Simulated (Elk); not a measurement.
# Ge (Imma) in Elk: notebook

One crystal, Ge, is run at these levels: PBEsol; tasks: equation of state.

All numbers are computed with Elk 11.2.3 (patched build); they aren't measurements. Logs are shortened: lines on timing, memory, paths and dates and some standing lists are left out, and cuts for length are marked.

## 1. Starting point

The structure is orthorhombic, space group Imma (No. 74). Conventional cell: a = 4.992 Å, b = 5.302 Å, c = 2.874 Å, α = 90.00°, β = 90.00°, γ = 90.00°. Around Ge (site symmetry mm2) lie 6 Ge at 2.68 to 2.87 Å.

This isn't the form of Ge at room conditions, which is diamond.

## 2. Equation of state, PBEsol, 17.87 Å³/atom (volume scaled by 0.94)

Input file elk.in:

```
tasks
  0

xctype
  22

rgkmax
  10.0

gmaxvr
  20.0

lmaxapw
  10

lmaxo
  10

nrmtscf
  1.5

nxlo
  2

lorbcnd
  .true.

nempty
  8

epspot
  1e-06

epsengy
  1e-05

maxscl
  120

stype
  3

swidth
  0.001837466

tforce
  .true.

sppath
  './'

avec
  -4.62028023737 4.90714361351 2.66000366455
  4.62028023737 -4.90714361351 2.66000366455
  4.62028023737 4.90714361351 -2.66000366455

atoms
  1
  'Ge.in'
  2
  0.3140570000 0.0640570000 0.2500000000   0.000 0.000 0.000
  0.6859430000 0.9359430000 0.7500000000   0.000 0.000 0.000

ngridk
  11 11 11
```

Input file Ge.in:

```
 'Ge'                                       : spsymb
 'germanium'                                : spname
  -32.0000                                  : spzn
   132414.6196                              : spmass
  0.353553E-06    2.3700    46.1060    500    : rminsp, rmt, rmaxsp, nrmt
  12                                        : nstsp
   1   0   1   2.00000  T                   : nsp, lsp, ksp, occsp, spcore
   2   0   1   2.00000  T
   2   1   1   2.00000  T
   2   1   2   4.00000  T
   3   0   1   2.00000  T
   3   1   1   2.00000  T
   3   1   2   4.00000  T
   3   2   2   4.00000  F
   3   2   3   6.00000  F
   4   0   1   2.00000  F
   4   1   1   1.00000  F
   4   1   2   1.00000  F
   1                                        : apword
    0.1500   0  F                           : apwe0, apwdm, apwve
   0                                        : nlx
   5                                        : nlorb
   0   2                                    : lorbl, lorbord
    0.1500   0  F                           : lorbe0, lorbdm, lorbve
    0.1500   1  F
   1   2                                    : lorbl, lorbord
    0.1500   0  F                           : lorbe0, lorbdm, lorbve
    0.1500   1  F
   2   2                                    : lorbl, lorbord
    0.1500   0  F                           : lorbe0, lorbdm, lorbve
    0.1500   1  F
   2   2                                    : lorbl, lorbord
    0.1500   0  F                           : lorbe0, lorbdm, lorbve
   -1.0759   0  T
   0   2                                    : lorbl, lorbord
    0.1500   0  F                           : lorbe0, lorbdm, lorbve
   -0.4380   0  T
```

Potentials or basis: APW+lo converged.

On the command line:

```bash
> OMP_NUM_THREADS=2 elk
```

INFO.OUT:

```text
┌─────────────────────────┐
│ Elk code version 11.2.3 │
└─────────────────────────┘

All units are atomic (Hartree, Bohr, etc.)

┌─────────────────────────────────────────────────┐
│ Ground-state run starting from atomic densities │
└─────────────────────────────────────────────────┘

Lattice vectors :
  -4.620280237       4.907143614       2.660003665
   4.620280237      -4.907143614       2.660003665
   4.620280237       4.907143614      -2.660003665

Reciprocal lattice vectors :
 -0.9931744338E-17  0.6402080112       1.181048243
  0.6799571654      0.2079759904E-16   1.181048243
  0.6799571654      0.6402080112     -0.3319818820E-16

Unit cell volume      :    241.2344413
Brillouin zone volume :    1.028253728

Muffin-tin inner radius fraction :   0.1000000000E-01

Nuclei treated as point charges

Species : 1 (Ge)
 parameters loaded from : Ge.in
 name : germanium
 nuclear charge    :   -32.00000000
 electronic charge :    32.00000000
 atomic mass :    132414.6196
 muffin-tin radius :    2.370000000
 number of radial points in muffin-tin :    749
 inner part over the whole radius :   0.9923019418E-02
 number on inner part of muffin-tin    :    535
 approximate nuclear radius :   0.7637961215E-04
 number of mesh points to nuclear radius :    269
 atomic positions (lattice), magnetic fields (Cartesian) :
  1 :   0.31405700  0.06405700  0.25000000    0.00000000  0.00000000  0.00000000
  2 :  -0.31405700 -0.06405700 -0.25000000    0.00000000  0.00000000  0.00000000

Total number of atoms per unit cell :    2
Total muffin-tin volume :    111.5227944
 ratio of muffin-tin to unit cell volume :   0.4623004652

Spin treatment :
 spin-unpolarised

Number of Bravais lattice symmetries :    8
Number of crystal symmetries         :    8
Crystal has inversion symmetry
Real symmetric eigensolver will be used

k-point grid :     11    11    11
k-point offset :    0.000000000       0.000000000       0.000000000
k-point set is reduced with full crystal symmetry group
Total number of k-points :      216

Muffin-tin radius times maximum |G+k| :    10.00000000
 using average radius
Maximum |G+k| for APW functions       :    4.219409283
Maximum (1/2)|G+k|²                   :    8.901707347
Maximum |G| for potential and density :    20.00000000
Constant for pseudocharge density :   12
 order of it for each species :   19
 order of it for pair densities of each species (exact exchange by exxq0 0: 23) :   19
Radial integration step length :    1

G-vector grid sizes :     48    48    48
Number of G-vectors :    32555

Maximum angular momentum used for
 APW functions            :   10
 outer part of muffin-tin :   10
 inner part of muffin-tin :    2

Total nuclear charge    :   -64.00000000
Total core charge       :    36.00000000
Total valence charge    :    28.00000000
Total excess charge     :    0.000000000
Total electronic charge :    64.00000000

Effective Wigner radius, rₛ :   0.9654361940

Number of empty states         :     16
Total number of valence states :     31
Total number of core states    :     36

Conduction state local-orbitals added automatically
Third-order local-orbitals added for an l without core states : F
Total number of local-orbitals :    304

Exchange-correlation functional :     22     0     0
 PBEsol, Phys. Rev. Lett. 100, 136406 (2008)
 gradient requirement :    1
 generalised gradient approximation (GGA)

Smearing type :    3
[... 16 lines left out ...]

Energies :
 Fermi                       :     0.16664443793415
 sum of occupied eigenvalues :     -2416.1460555111
 electron kinetic            :      4281.7387956245
 core electron kinetic       :      3968.6722778278
 Coulomb                     :     -8320.9488302944
 Coulomb potential           :     -6488.7932565697
 nuclear-nuclear             :     -592.56359897265
 electron-nuclear            :     -8981.4178510674
 Madelung                    :     -5076.5522020096
 xc potential                :     -209.09159456596
 exchange                    :     -152.76275538169
 correlation                 :     -3.5832321021620
 electron entropic           :    -0.21959029445917E-03
 total energy                :     -4195.5562417441

Density of states at Fermi energy :    20.10007062
 (states/Hartree/unit cell)

Estimated indirect band gap :   0.5321431016E-03
 from k-point 29 to k-point 151
Estimated direct band gap   :   0.2527984232E-01
 at k-point 129

Charges :
 core                        :    36.00000000
 valence                     :    28.00000000
 interstitial                :    3.157100310
 muffin-tins (core leakage)
  species : 1 (Ge)
   atom 1                    :    30.42144984     (  0.4145602242E-03)
   atom 2                    :    30.42144984     (  0.4145602242E-03)
 total in muffin-tins        :    60.84289969
 total calculated charge     :    63.99917271
 total charge                :    64.00000000
 error                       :   0.8272910077E-03

┌─────────────────┐
│ Loop number : 2 │
└─────────────────┘

Energies :
 Fermi                       :     0.16765470283983
 sum of occupied eigenvalues :     -2416.1070106806
 electron kinetic            :      4281.5696577412
 core electron kinetic       :      3968.5559767919
 Coulomb                     :     -8320.9800219663
 Coulomb potential           :     -6488.7832989583
 nuclear-nuclear             :     -592.56359897265
 electron-nuclear            :     -8981.4878945818
 Madelung                    :     -5076.5883724872
 xc potential                :     -208.89336946359
 exchange                    :     -152.76486712217
 correlation                 :     -3.5832509279564
 electron entropic           :    -0.21957987412584E-03
 total energy                :     -4195.7587018550

Density of states at Fermi energy :    20.09824547
 (states/Hartree/unit cell)

Estimated indirect band gap :   0.5406465526E-03
 from k-point 29 to k-point 151
Estimated direct band gap   :   0.2524881828E-01
 at k-point 129

Charges :
 core                        :    36.00000000
 valence                     :    28.00000000
 interstitial                :    3.156573234
 muffin-tins (core leakage)
  species : 1 (Ge)
   atom 1                    :    30.42171338     (  0.4143302885E-03)
   atom 2                    :    30.42171338     (  0.4143302885E-03)
 total in muffin-tins        :    60.84342677
 total calculated charge     :    63.99917317
 total charge                :    64.00000000
 error                       :   0.8268333690E-03

RMS change in Kohn-Sham potential (target) :   0.9602015626E-01 (  0.1000000000E-05)
Absolute change in total energy (target)   :   0.2024601110     (  0.1000000000E-04)

[... 12 loops left out; their totals and residuals stand in TOTENERGY.OUT and RMSDVS.OUT ...]

┌──────────────────┐
│ Loop number : 15 │
└──────────────────┘

Energies :
 Fermi                       :     0.28694792596722
 sum of occupied eigenvalues :     -2409.7746270695
 electron kinetic            :      4283.3703409484
 core electron kinetic       :      3968.7349873977
 Coulomb                     :     -8322.0663711327
 Coulomb potential           :     -6487.9438920658
 nuclear-nuclear             :     -592.56359897265
 electron-nuclear            :     -8984.2765887147
 Madelung                    :     -5078.0944250998
 xc potential                :     -205.20107595206
 exchange                    :     -152.85330149163
 correlation                 :     -3.5839232491477
 electron entropic           :    -0.22089255756222E-03
 total energy                :     -4195.1334758177

Density of states at Fermi energy :    20.24199766
 (states/Hartree/unit cell)

Estimated indirect band gap :   0.8198521994E-03
 from k-point 80 to k-point 151
Estimated direct band gap   :   0.2258722604E-01
 at k-point 129

Charges :
 core                        :    36.00000000
 valence                     :    28.00000000
 interstitial                :    3.119321663
 muffin-tins (core leakage)
  species : 1 (Ge)
   atom 1                    :    30.44033917     (  0.4008485477E-03)
   atom 2                    :    30.44033917     (  0.4008485477E-03)
 total in muffin-tins        :    60.88067834
 total calculated charge     :    63.99919985
 total charge                :    64.00000000
 error                       :   0.8001454892E-03

RMS change in Kohn-Sham potential (target) :   0.5123224545E-08 (  0.1000000000E-05)
Absolute change in total energy (target)   :   0.8460398021E-05 (  0.1000000000E-04)

Convergence targets achieved

┌──────────────────┐
│ Loop number : 16 │
└──────────────────┘

Energies :
 Fermi                       :     0.28694792955523
 sum of occupied eigenvalues :     -2409.7746267474
 electron kinetic            :      4283.3703413286
 core electron kinetic       :      3968.7349876321
 Coulomb                     :     -8322.0663712224
 Coulomb potential           :     -6487.9438921707
 nuclear-nuclear             :     -592.56359897265
 electron-nuclear            :     -8984.2765887786
 Madelung                    :     -5078.0944251370
 xc potential                :     -205.20107590530
 exchange                    :     -152.85330149140
 correlation                 :     -3.5839232492379
 electron entropic           :    -0.22089256207067E-03
 total energy                :     -4195.1334755270

Density of states at Fermi energy :    20.24199831
 (states/Hartree/unit cell)

Estimated indirect band gap :   0.8198519201E-03
 from k-point 80 to k-point 151
Estimated direct band gap   :   0.2258722612E-01
 at k-point 129

Charges :
 core                        :    36.00000000
 valence                     :    28.00000000
 interstitial                :    3.119321671
 muffin-tins (core leakage)
  species : 1 (Ge)
   atom 1                    :    30.44033916     (  0.4008485480E-03)
   atom 2                    :    30.44033916     (  0.4008485480E-03)
 total in muffin-tins        :    60.88067833
 total calculated charge     :    63.99919985
 total charge                :    64.00000000
 error                       :   0.8001454899E-03

┌──────────────────────────────┐
│ Self-consistent loop stopped │
└──────────────────────────────┘

Warning : core states of species 1 leak from the muffin-tin :   0.4008485480E-03

Wrote STATE.OUT

Warning : forces can be off the total's slope at a low rgkmax or by a GGA

Forces :
 species :    1 (Ge)
  atom :    1
   Hellmann-Feynman          :     0.00000000    0.00000000   -0.00808194
   IBS                       :    -0.00000000   -0.00000000    0.00903137
   total force               :    -0.00000000   -0.00000000    0.00094942
   total magnitude           :     0.00094942
  atom :    2
   Hellmann-Feynman          :    -0.00000000   -0.00000000    0.00808194
   IBS                       :     0.00000000    0.00000000   -0.00903137
   total force               :     0.00000000    0.00000000   -0.00094942
   total magnitude           :     0.00094942
```

Wall time 4.3 min (2 threads of Arm Neoverse V2, shared host); peak memory 0.27 GiB.

What came out:

```yaml
Free_energy: -114155.3974 eV
Largest_force: 0.049 eV/Å
Band_gap_on_the_k_mesh: none (metal or under the smearing width)
Density_of_states_at_the_Fermi_level: 0.74 states/eV per cell
```

Caveat: forces at this basis size can be off by some per cent; some core charge leaks from the spheres.

## 3. Equation of state, PBEsol, 18.25 Å³/atom (volume scaled by 0.96)

elk.in: that of step 2 with these lines changed.

```diff
@@ -52,5 +52,5 @@
 avec
-  -4.62028023737 4.90714361351 2.66000366455
-  4.62028023737 -4.90714361351 2.66000366455
-  4.62028023737 4.90714361351 -2.66000366455
+  -4.65281849420 4.94170210153 2.67873670180
+  4.65281849420 -4.94170210153 2.67873670180
+  4.65281849420 4.94170210153 -2.67873670180
```

Ge.in is that of step 2.

Potentials or basis: APW+lo converged.

On the command line:

```bash
> OMP_NUM_THREADS=2 elk
```

Run time: 4.4 min. Hardware: 2 threads of Arm Neoverse V2, shared host; peak memory 0.27 GiB.

Results (log left out):

```
Free energy                          : -114155.4044 eV
Largest force                        : 0.053 eV/Å
Band gap on the k mesh               : none (metal or under the smearing width)
Density of states at the Fermi level : 0.73 states/eV per cell
```

Caveat: forces at this basis size can be off by some per cent; some core charge leaks from the spheres.

## 4. Equation of state, PBEsol, 18.63 Å³/atom (volume scaled by 0.98)

elk.in: that of step 3 with these lines changed.

```diff
@@ -52,5 +52,5 @@
 avec
-  -4.65281849420 4.94170210153 2.67873670180
-  4.65281849420 -4.94170210153 2.67873670180
-  4.65281849420 4.94170210153 -2.67873670180
+  -4.68490791160 4.97578388269 2.69721133184
+  4.68490791160 -4.97578388269 2.69721133184
+  4.68490791160 4.97578388269 -2.69721133184
```

Ge.in is that of step 3.

On the command line:

```bash
> OMP_NUM_THREADS=2 elk
```

Run time: 4.4 min. Hardware: 2 threads of Arm Neoverse V2, shared host; peak memory 0.27 GiB.

Results (log left out):

```yaml
Free_energy: -114155.4033 eV
Largest_force: 0.056 eV/Å
Band_gap_on_the_k_mesh: none (metal or under the smearing width)
Density_of_states_at_the_Fermi_level: 0.73 states/eV per cell
```

Caveat: forces at this basis size can be off by some per cent; some core charge leaks from the spheres.

## 5. Equation of state, PBEsol, 19.01 Å³/atom

elk.in: that of step 4 with these lines changed.

```diff
@@ -52,5 +52,5 @@
 avec
-  -4.68490791160 4.97578388269 2.69721133184
-  4.68490791160 -4.97578388269 2.69721133184
-  4.68490791160 4.97578388269 -2.69721133184
+  -4.71656365500 5.00940506390 2.71543628560
+  4.71656365500 -5.00940506390 2.71543628560
+  4.71656365500 5.00940506390 -2.71543628560
```

Ge.in is that of step 4.

On the command line:

```bash
> OMP_NUM_THREADS=2 elk
```

Run time: 4.5 min. Hardware: 2 threads of Arm Neoverse V2, shared host; peak memory 0.27 GiB.

The run converged. Its results:

```
Free energy                          : -114155.3949 eV
Largest force                        : 0.058 eV/Å
Band gap on the k mesh               : none (metal or under the smearing width)
Density of states at the Fermi level : 0.77 states/eV per cell
```

Caveat: forces at this basis size can be off by some per cent; some core charge leaks from the spheres.

## 6. Equation of state, PBEsol, 19.39 Å³/atom (volume scaled by 1.02)

elk.in: that of step 5 with these lines changed.

```diff
@@ -52,5 +52,5 @@
 avec
-  -4.71656365500 5.00940506390 2.71543628560
-  4.71656365500 -5.00940506390 2.71543628560
-  4.71656365500 5.00940506390 -2.71543628560
+  -4.74780008612 5.04258089865 2.73341983139
+  4.74780008612 -5.04258089865 2.73341983139
+  4.74780008612 5.04258089865 -2.73341983139
```

Ge.in is that of step 5.

Potentials or basis: APW+lo converged.

On the command line:

```bash
> OMP_NUM_THREADS=2 elk
```

It took 4.6 min on 2 threads of Arm Neoverse V2, shared host; peak memory 0.28 GiB.

The run converged. Its results:

* Free energy: -114155.3802 eV
* Largest force: 0.060 eV/Å
* Band gap on the k mesh: none (metal or under the smearing width)
* Density of states at the Fermi level: 0.82 states/eV per cell

Caveat: forces at this basis size can be off by some per cent; some core charge leaks from the spheres.

## 7. Equation of state, PBEsol, 19.78 Å³/atom (volume scaled by 1.04)

elk.in: that of step 6 with these lines changed.

```diff
@@ -52,5 +52,5 @@
 avec
-  -4.74780008612 5.04258089865 2.73341983139
-  4.74780008612 -5.04258089865 2.73341983139
-  4.74780008612 5.04258089865 -2.73341983139
+  -4.77863082083 5.07532584806 2.75116980815
+  4.77863082083 -5.07532584806 2.75116980815
+  4.77863082083 5.07532584806 -2.75116980815
```

Ge.in is that of step 6.

On the command line:

```bash
> OMP_NUM_THREADS=2 elk
```

Run time: 4.7 min. Hardware: 2 threads of Arm Neoverse V2, shared host; peak memory 0.29 GiB.

It converged, with:

```
Free energy                          : -114155.3598 eV
Largest force                        : 0.060 eV/Å
Band gap on the k mesh               : none (metal or under the smearing width)
Density of states at the Fermi level : 0.88 states/eV per cell
```

Caveat: forces at this basis size can be off by some per cent; some core charge leaks from the spheres.

## 8. Equation of state, PBEsol, 20.16 Å³/atom (volume scaled by 1.06)

elk.in: that of step 7 with these lines changed.

```diff
@@ -52,5 +52,5 @@
 avec
-  -4.77863082083 5.07532584806 2.75116980815
-  4.77863082083 -5.07532584806 2.75116980815
-  4.77863082083 5.07532584806 -2.75116980815
+  -4.80906878049 5.10765363589 2.76869365519
+  4.80906878049 -5.10765363589 2.76869365519
+  4.80906878049 5.10765363589 -2.76869365519
```

Ge.in is that of step 7.

On the command line:

```bash
> OMP_NUM_THREADS=2 elk
```

It took 4.9 min on 2 threads of Arm Neoverse V2, shared host; peak memory 0.29 GiB.

It converged, with:

```yaml
Free_energy: -114155.3344 eV
Largest_force: 0.060 eV/Å
Band_gap_on_the_k_mesh: none (metal or under the smearing width)
Density_of_states_at_the_Fermi_level: 0.91 states/eV per cell
```

Caveat: forces at this basis size can be off by some per cent; some core charge leaks from the spheres.

## 9. Equation of state, PBEsol

Potentials or basis: APW+lo converged.

No new run: the results of the series are fitted here.

What came out:

```yaml
Equilibrium_volume: 18.39 Å³/atom
Bulk_modulus_at_fixed_shape_and_positions: 79 GPa
Pressure_derivative_of_the_bulk_modulus: 4.8
```

Energy against volume, from the lowest point:
| volume (Å³/atom) | energy (meV/atom) |
| --- | --- |
| 17.874 | 3.51 |
| 18.254 | 0.00 |
| 18.634 | 0.55 |
| 19.014 | 4.71 |
| 19.395 | 12.08 |
| 19.775 | 22.27 |
| 20.155 | 34.97 |

Caveat: the cell was scaled at fixed shape and fractional positions, which overstates the stiffness of a crystal with free parameters, most of all of layers and chains.

## 10. The reference run

An earlier run on the cell as given: functional PBE; potentials or basis APW+lo converged; rgkmax 10; k mesh 11 × 11 × 11; occupations fermi-dirac, width 0.05 eV; no spin polarisation.

* Largest force: 0.056 eV/Å
* Band gap on the k mesh: none (metal or under the smearing width)
* Density of states at the Fermi level: 0.76 states/eV per cell
